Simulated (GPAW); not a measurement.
# SrNbO3 (Pm-3m) in GPAW: further runs

The runs below take SrNbO3 through relaxation of cell and atoms, with PBEsol.

Program: GPAW 26.7.0. These are calculated values, not measurements. Logs are shortened: lines on timing, memory, paths and dates and some standing lists are left out, and cuts for length are marked. The log counts tension as positive stress, the text compression.

### 1 Starting point

The structure is cubic, space group Pm-3m (No. 221). Conventional cell: a = 4.070 Å, b = 4.070 Å, c = 4.070 Å, α = 90.00°, β = 90.00°, γ = 90.00°. Nb (site symmetry m-3m) has 6 O at 2.03 Å as nearest neighbours. Around Sr (site symmetry m-3m) lie 12 O at 2.88 Å. O (site symmetry 4/mmm) has 2 Nb at 2.03 Å as nearest neighbours.

The cell comes from a database or a generator and needn't be the stable form of this composition.

### 2 Relaxation of cell and atoms, PBEsol

File run.py:

```python
from ase import Atoms
from ase.filters import FrechetCellFilter
from ase.io import write
from ase.optimize import BFGS
from gpaw import GPAW, PW, setup_paths

setup_paths.insert(0, '.')

atoms = Atoms(['Nb', 'Sr', 'O', 'O', 'O'],
              cell=[[4.0696897567, 0.0, 0.0],
                    [0.0, 4.0696897567, 0.0],
                    [0.0, 0.0, 4.0696897567]],
              scaled_positions=[[0.0, 0.0, 0.0],
                                [0.5, 0.5, 0.5],
                                [0.5, 0.0, 0.0],
                                [0.0, 0.0, 0.5],
                                [0.0, 0.5, 0.0]],
              pbc=True)

calc = GPAW(mode=PW(800),
            xc='PBEsol',
            kpts={'size': (6, 6, 6), 'gamma': True},
            occupations={'name': 'fermi-dirac', 'width': 0.05},
            nbands=37,
            convergence={'density': 1e-05, 'forces': 0.0001},
            maxiter=150,
            txt='gpaw.txt')
atoms.calc = calc
opt = BFGS(FrechetCellFilter(atoms), trajectory='relax.traj', logfile='-')
done = opt.run(fmax=0.02, steps=60)
calc.write('gs.gpw')
write('result.traj', atoms)
print('Converged:', done)
print('Cell:', atoms.cell.cellpar().round(4))
print('Volume:', round(atoms.get_volume(), 4))
print(atoms.get_scaled_positions().round(5))
```

Potentials or basis: PAW data sets generated in the run's folder for this functional, pw.

Run with:

```sh
$ gpaw-setup -f PBEsol Nb O Sr
$ OMP_NUM_THREADS=1 python run.py
```

gpaw.txt:

```text
__  _  _
 | _ |_)|_||  |
 |__||  | ||/\| - 26.7.0

Input parameters:
  mode=PW(ecut=800.0),
  convergence={'density': 1e-05, 'forces': 0.0001},
  kpts=MonkhorstPack(size=(6, 6, 6), gamma=True),
  maxiter=150,
  nbands=37,
  occupations=Occupations(name='fermi-dirac', width=0.05),
  xc=XC(name='PBEsol')

Diagonalizing LCAO Hamiltonian
Converting LCAO to pw mode
   .---------.
  /|         |
 * |         |
 | |         |
 | |   Sr    |
 O .---------.
 |O         /
 Nb---O----*

Atoms  # Å, Bohr magnetons
|   | symbol |        x |        y |        z |    initial magnetic moments |
|---|--------|----------|----------|----------|-----------------------------|
| 0 |     Nb | 0.000000 | 0.000000 | 0.000000 | ( 0.0000,  0.0000,  0.0000) |
| 1 |     Sr | 2.034845 | 2.034845 | 2.034845 | ( 0.0000,  0.0000,  0.0000) |
| 2 |      O | 2.034845 | 0.000000 | 0.000000 | ( 0.0000,  0.0000,  0.0000) |
| 3 |      O | 0.000000 | 0.000000 | 2.034845 | ( 0.0000,  0.0000,  0.0000) |
| 4 |      O | 0.000000 | 2.034845 | 0.000000 | ( 0.0000,  0.0000,  0.0000) |

Unit cell  # Å
| periodic |        x |        y |        z |  lengths |    angles |
|----------|----------|----------|----------|----------|-----------|
|      yes | 4.069690 | 0.000000 | 0.000000 | 4.069690 | 90.000000 |
|      yes | 0.000000 | 4.069690 | 0.000000 | 4.069690 | 90.000000 |
|      yes | 0.000000 | 0.000000 | 4.069690 | 4.069690 | 90.000000 |

Number of symmetries: 48
Symmetry operations  # r_c * U_cc + t_c -> r_c
|    | kind |            matrix            |
|----|------|------------------------------|
|  0 |  E   |  1, 0, 0,  0, 1, 0,  0, 0, 1 |
|  1 |  σ   |  1, 0, 0,  0, 1, 0,  0, 0,-1 |
|  2 |  σ   |  1, 0, 0,  0, 0, 1,  0, 1, 0 |
|  3 |  C4  |  1, 0, 0,  0, 0, 1,  0,-1, 0 |
|  4 |  C4  |  1, 0, 0,  0, 0,-1,  0, 1, 0 |
|  5 |  σ   |  1, 0, 0,  0, 0,-1,  0,-1, 0 |
|  6 |  σ   |  1, 0, 0,  0,-1, 0,  0, 0, 1 |
|  7 |  C2  |  1, 0, 0,  0,-1, 0,  0, 0,-1 |
|  8 |  σ   |  0, 1, 0,  1, 0, 0,  0, 0, 1 |
[... 264 lines left out ...]
Forces  # eV/Ang
|        x |        y |        z |
|----------|----------|----------|
|  0.00000 |  0.00000 |  0.00000 |  # Nb   0
|  0.00000 | -0.00000 |  0.00000 |  # Sr   1
| -0.00000 |  0.00000 |  0.00000 |  # O    2
|  0.00000 |  0.00000 | -0.00000 |  # O    3
|  0.00000 | -0.00000 |  0.00000 |  # O    4

Interpolating wave functions to new cell
   .---------.
  /|         |
 * |         |
 | |         |
 | |   Sr    |
 O .---------.
 |O         /
 Nb---O----*

Atoms  # Å, Bohr magnetons
[... 312 lines left out ...]
| 3 |      O | -0.000000 |  0.000000 |  2.003921 | ( 0.0000,  0.0000,  0.0000) |
| 4 |      O | -0.000000 |  2.003921 | -0.000000 | ( 0.0000,  0.0000,  0.0000) |

Unit cell  # Å
| periodic |         x |         y |        z |  lengths |    angles |
|----------|-----------|-----------|----------|----------|-----------|
|      yes |  4.007842 | -0.000000 | 0.000000 | 4.007842 | 90.000000 |
|      yes | -0.000000 |  4.007842 | 0.000000 | 4.007842 | 90.000000 |
|      yes |  0.000000 | -0.000000 | 4.007842 | 4.007842 | 90.000000 |

Number of symmetries: 48
Symmetry operations  # r_c * U_cc + t_c -> r_c
|    | kind |            matrix            |
|----|------|------------------------------|
|  0 |  E   |  1, 0, 0,  0, 1, 0,  0, 0, 1 |
|  1 |  σ   |  1, 0, 0,  0, 1, 0,  0, 0,-1 |
|  2 |  σ   |  1, 0, 0,  0, 0, 1,  0, 1, 0 |
|  3 |  C4  |  1, 0, 0,  0, 0, 1,  0,-1, 0 |
|  4 |  C4  |  1, 0, 0,  0, 0,-1,  0, 1, 0 |
|  5 |  σ   |  1, 0, 0,  0, 0,-1,  0,-1, 0 |
|  6 |  σ   |  1, 0, 0,  0,-1, 0,  0, 0, 1 |
|  7 |  C2  |  1, 0, 0,  0,-1, 0,  0, 0,-1 |
|  8 |  σ   |  0, 1, 0,  1, 0, 0,  0, 0, 1 |
[... 253 lines left out ...]
No gap
No difference between direct/indirect transitions

Stress tensor  # eV/Ang^3
|         x |         y |         z |
|-----------|-----------|-----------|
| -0.002473 |  0.000000 |  0.000000 |
|  0.000000 | -0.002473 |  0.000000 |
|  0.000000 |  0.000000 | -0.002473 |

Forces  # eV/Ang
|        x |        y |        z |
|----------|----------|----------|
| -0.00000 | -0.00000 | -0.00000 |  # Nb   0
|  0.00000 |  0.00000 |  0.00000 |  # Sr   1
|  0.00000 | -0.00000 | -0.00000 |  # O    2
|  0.00000 |  0.00000 |  0.00000 |  # O    3
| -0.00000 |  0.00000 |  0.00000 |  # O    4

Interpolating wave functions to new cell

              Sr
       O
         O
       Nb   O

Atoms  # Å, Bohr magnetons
|   | symbol |         x |         y |         z |    initial magnetic moments |
|---|--------|-----------|-----------|-----------|-----------------------------|
| 0 |     Nb |  0.000000 | -0.000000 |  0.000000 | ( 0.0000,  0.0000,  0.0000) |
| 1 |     Sr |  2.005387 |  2.005387 |  2.005387 | ( 0.0000,  0.0000,  0.0000) |
| 2 |      O |  2.005387 |  0.000000 | -0.000000 | ( 0.0000,  0.0000,  0.0000) |
| 3 |      O | -0.000000 |  0.000000 |  2.005387 | ( 0.0000,  0.0000,  0.0000) |
| 4 |      O | -0.000000 |  2.005387 | -0.000000 | ( 0.0000,  0.0000,  0.0000) |

Unit cell  # Å
| periodic |         x |         y |        z |  lengths |    angles |
|----------|-----------|-----------|----------|----------|-----------|
|      yes |  4.010775 |  0.000000 | 0.000000 | 4.010775 | 90.000000 |
|      yes | -0.000000 |  4.010775 | 0.000000 | 4.010775 | 90.000000 |
|      yes |  0.000000 | -0.000000 | 4.010775 | 4.010775 | 90.000000 |

Number of symmetries: 48
Symmetry operations  # r_c * U_cc + t_c -> r_c
|    | kind |            matrix            |
|----|------|------------------------------|
|  0 |  E   |  1, 0, 0,  0, 1, 0,  0, 0, 1 |
|  1 |  σ   |  1, 0, 0,  0, 1, 0,  0, 0,-1 |
|  2 |  σ   |  1, 0, 0,  0, 0, 1,  0, 1, 0 |
|  3 |  C4  |  1, 0, 0,  0, 0, 1,  0,-1, 0 |
|  4 |  C4  |  1, 0, 0,  0, 0,-1,  0, 1, 0 |
|  5 |  σ   |  1, 0, 0,  0, 0,-1,  0,-1, 0 |
|  6 |  σ   |  1, 0, 0,  0,-1, 0,  0, 0, 1 |
|  7 |  C2  |  1, 0, 0,  0,-1, 0,  0, 0,-1 |
|  8 |  σ   |  0, 1, 0,  1, 0, 0,  0, 0, 1 |
[... 197 lines left out ...]
SCF iterations
|iter     | |      energy | eigst |  dens |force |
|---------|-|-------------|-------|-------|------|
|iter:   1| |  -43.976707 | -3.30 |       |      |
|iter:   2| |  -43.976532 | -5.72 | -2.75 |      |
|iter:   3| |  -43.976049c| -4.66 | -2.81 |      |
|iter:   4| |  -43.976081c| -6.26 | -3.53 |      |
|iter:   5| |  -43.976092c| -7.26 | -3.94 |      |
|iter:   6| |  -43.976095c| -7.99c| -4.26 |      |
|iter:   7| |  -43.976095c| -8.43c| -4.67 |      |
|iter:   8| |  -43.976095c| -9.75c| -5.91c|      |
|iter:   9| |  -43.976095c|-10.58c| -6.36c|-24.65c|

Converged in 9 steps
Energy contributions relative to reference atoms: (reference = -196395.098453)

Energy contributions:
  Kinetic:          34.891626
  Coulomb:         -40.928613
  Zero:             -0.016651
  External:          0.000000
  Xc:              -37.916168
  Entropy:          -0.012578
  Spinorbit:         0.000000
  ----------------------------
  Free energy:     -43.982384
  Extrapolated:    -43.976095
[... 38 lines left out ...]
Forces  # eV/Ang
|        x |        y |        z |
|----------|----------|----------|
| -0.00000 |  0.00000 |  0.00000 |  # Nb   0
|  0.00000 |  0.00000 | -0.00000 |  # Sr   1
| -0.00000 | -0.00000 |  0.00000 |  # O    2
|  0.00000 |  0.00000 |  0.00000 |  # O    3
|  0.00000 |  0.00000 |  0.00000 |  # O    4

# Writing to gs.gpw (mode='')
```

stdout:

```text
Step          Energy          fmax
BFGS:    0      -43.914418        0.630619
BFGS:    1      -43.930180        0.556422
BFGS:    2      -43.982288        0.031841
BFGS:    3      -43.982384        0.001663
Converged: True
Cell: [ 4.0108  4.0108  4.0108 90.     90.     90.    ]
Volume: 64.5186
[[0.  0.  0. ]
 [0.5 0.5 0.5]
 [0.5 0.  0. ]
 [0.  0.  0.5]
 [0.  0.5 0. ]]
```

Run time: 3 min. Hardware: 1 thread of Arm Neoverse V1, shared host; peak memory 0.28 GiB.

Results:

```yaml
Free_energy: -43.9824 eV
Relaxed_volume: 12.90 Å³/atom
Relaxed_cell: a = 4.011 Å, b = 4.011 Å, c = 4.011 Å, α = 90.00°, β = 90.00°, γ = 90.00°
Space_group_after_relaxing_to_0.05_Å: Pm-3m (No. 221)
Energy_gained_by_relaxing: 13.7 meV/atom
Ionic_steps: 4
Pressure_after_relaxing: 0.0 GPa
Band_gap_on_the_k_mesh: none (metal or under the smearing width)
```

Step by step:
```tsv
step	energy change (eV)	largest force (eV/Å)	pressure (GPa)	volume (Å³)
1	0.0000	0.0000	-7.49	67.40
2	-0.0158	0.0000	-6.65	67.04
3	-0.0683	0.0000	0.40	64.38
4	-0.0683	0.0000	-0.02	64.52
```

Final structure:
```cif
data_structure
_symmetry_space_group_name_H-M 'P 1'
_symmetry_Int_Tables_number 1
_cell_length_a 4.0108
_cell_length_b 4.0108
_cell_length_c 4.0108
_cell_angle_alpha 90.000
_cell_angle_beta 90.000
_cell_angle_gamma 90.000
_cell_volume 64.52
loop_
_atom_site_label
_atom_site_type_symbol
_atom_site_fract_x
_atom_site_fract_y
_atom_site_fract_z
_atom_site_occupancy
Nb1 Nb 0.00000 0.00000 0.00000 1
Sr1 Sr 0.50000 0.50000 0.50000 1
O1 O 0.50000 0.00000 0.00000 1
O2 O 0.00000 0.00000 0.50000 1
O3 O 0.00000 0.50000 0.00000 1
```

Caveat: the real-space grid changes only in steps as the cell moves; an odd number of electrons without spin polarisation forces a metal; a magnetic or distorted state may lie lower.

### 3 Relaxation of cell and atoms, PBEsol, target pressure 2 GPa, at which the enthalpy is minimised

run.py: that of step 2 with these lines changed.

```diff
@@ -4,2 +4,3 @@
 from ase.optimize import BFGS
+from ase.units import GPa
 from gpaw import GPAW, PW, setup_paths
@@ -28,3 +29,3 @@
 atoms.calc = calc
-opt = BFGS(FrechetCellFilter(atoms), trajectory='relax.traj', logfile='-')
+opt = BFGS(FrechetCellFilter(atoms, scalar_pressure=2 * GPa), trajectory='relax.traj', logfile='-')
 done = opt.run(fmax=0.02, steps=60)
```

Potentials or basis: PAW data sets generated in the run's folder for this functional, pw.

Run with:

```sh
$ gpaw-setup -f PBEsol Nb O Sr
$ OMP_NUM_THREADS=1 python run.py
```

gpaw.txt:

```text
__  _  _
 | _ |_)|_||  |
 |__||  | ||/\| - 26.7.0

Input parameters:
  mode=PW(ecut=800.0),
  convergence={'density': 1e-05, 'forces': 0.0001},
  kpts=MonkhorstPack(size=(6, 6, 6), gamma=True),
  maxiter=150,
  nbands=37,
  occupations=Occupations(name='fermi-dirac', width=0.05),
  xc=XC(name='PBEsol')

Diagonalizing LCAO Hamiltonian
Converting LCAO to pw mode
   .---------.
  /|         |
 * |         |
 | |         |
 | |   Sr    |
 O .---------.
 |O         /
 Nb---O----*

Atoms  # Å, Bohr magnetons
|   | symbol |        x |        y |        z |    initial magnetic moments |
|---|--------|----------|----------|----------|-----------------------------|
[... 948 lines left out ...]
|  4 |  C4  |  1, 0, 0,  0, 0,-1,  0, 1, 0 |
|  5 |  σ   |  1, 0, 0,  0, 0,-1,  0,-1, 0 |
|  6 |  σ   |  1, 0, 0,  0,-1, 0,  0, 0, 1 |
|  7 |  C2  |  1, 0, 0,  0,-1, 0,  0, 0,-1 |
|  8 |  σ   |  0, 1, 0,  1, 0, 0,  0, 0, 1 |
[... 197 lines left out ...]
SCF iterations
|iter     | |      energy | eigst |  dens |force |
|---------|-|-------------|-------|-------|------|
|iter:   1| |  -43.973468 | -2.97 |       |      |
|iter:   2| |  -43.973044 | -5.38 | -2.58 |      |
|iter:   3| |  -43.971744c| -4.31 | -2.63 |      |
|iter:   4| |  -43.971773c| -5.93 | -3.40 |      |
|iter:   5| |  -43.971788c| -6.91 | -3.85 |      |
|iter:   6| |  -43.971793c| -7.68c| -4.16 |      |
|iter:   7| |  -43.971793c| -8.14c| -4.58 |      |
|iter:   8| |  -43.971793c| -9.45c| -5.75c|      |
|iter:   9| |  -43.971793c|-10.27c| -6.20c|-24.58c|

Converged in 9 steps
Energy contributions relative to reference atoms: (reference = -196395.098453)

Energy contributions:
  Kinetic:          37.791025
  Coulomb:         -43.240995
  Zero:             -0.039862
  External:          0.000000
  Xc:              -38.475755
  Entropy:          -0.012411
  Spinorbit:         0.000000
  ----------------------------
  Free energy:     -43.977999
  Extrapolated:    -43.971793
[... 28 lines left out ...]
No gap
No difference between direct/indirect transitions

Stress tensor  # eV/Ang^3
|         x |         y |         z |
|-----------|-----------|-----------|
| -0.012263 |  0.000000 |  0.000000 |
|  0.000000 | -0.012263 |  0.000000 |
|  0.000000 |  0.000000 | -0.012263 |

Forces  # eV/Ang
|        x |        y |        z |
|----------|----------|----------|
| -0.00000 |  0.00000 |  0.00000 |  # Nb   0
| -0.00000 |  0.00000 |  0.00000 |  # Sr   1
|  0.00000 | -0.00000 | -0.00000 |  # O    2
|  0.00000 |  0.00000 |  0.00000 |  # O    3
| -0.00000 |  0.00000 |  0.00000 |  # O    4

# Writing to gs.gpw (mode='')
```

Wall time 3 min (1 thread of Arm Neoverse V1, shared host); peak memory 0.28 GiB.

Results:

| Item | Value |
| --- | --- |
| Free energy | -43.9780 eV |
| Relaxed volume | 12.77 Å³/atom |
| Relaxed cell | a = 3.997 Å, b = 3.997 Å, c = 3.997 Å, α = 90.00°, β = 90.00°, γ = 90.00° |
| Space group after relaxing (to 0.05 Å) | Pm-3m (No. 221) |
| Energy change on relaxing (the enthalpy is what falls) | -12.8 meV/atom |
| Ionic steps | 4 |
| Pressure after relaxing | 2.0 GPa |
| Band gap on the k mesh | none (metal or under the smearing width) |

Step by step:
```csv
step,energy change (eV),largest force (eV/Å),pressure (GPa),volume (Å³)
1,0.0000,0.0000,-7.49,67.40
2,-0.0197,0.0000,-6.42,66.94
3,-0.0609,0.0000,2.62,63.65
4,-0.0640,0.0000,1.96,63.86
```

Final structure:
```
Nb Sr O
1.0
     3.99699    0.00000    0.00000
     0.00000    3.99699    0.00000
     0.00000    0.00000    3.99699
Nb Sr O
1 1 3
Direct
  0.00000 0.00000 0.00000
  0.50000 0.50000 0.50000
  0.50000 0.00000 0.00000
  0.00000 0.00000 0.50000
  0.00000 0.50000 0.00000
```

Levels at points of the mesh, in eV from the Fermi level:
| k point | band 17 | band 18 | band 19 | band 20 | band 21 | band 22 | band 23 | band 24 |
| --- | --- | --- | --- | --- | --- | --- | --- | --- |
| (0.00, 0.00, 0.00) | -4.77 | -4.00 | -4.00 | -4.00 | -1.20 | -1.20 | -1.20 | 1.72 |
| (0.50, 0.00, 0.00) | -5.84 | -5.49 | -4.21 | -4.21 | -0.90 | 1.58 | 1.58 | 3.26 |
| (0.50, 0.50, 0.00) | -5.15 | -5.15 | -4.68 | -3.69 | 1.62 | 1.62 | 2.50 | 3.57 |
| (0.50, 0.50, 0.50) | -7.49 | -3.62 | -3.62 | -3.62 | 2.91 | 2.91 | 2.91 | 3.07 |

Caveat: the real-space grid changes only in steps as the cell moves; an odd number of electrons without spin polarisation forces a metal; a magnetic or distorted state may lie lower.

(Continued in part 2 of 2.)
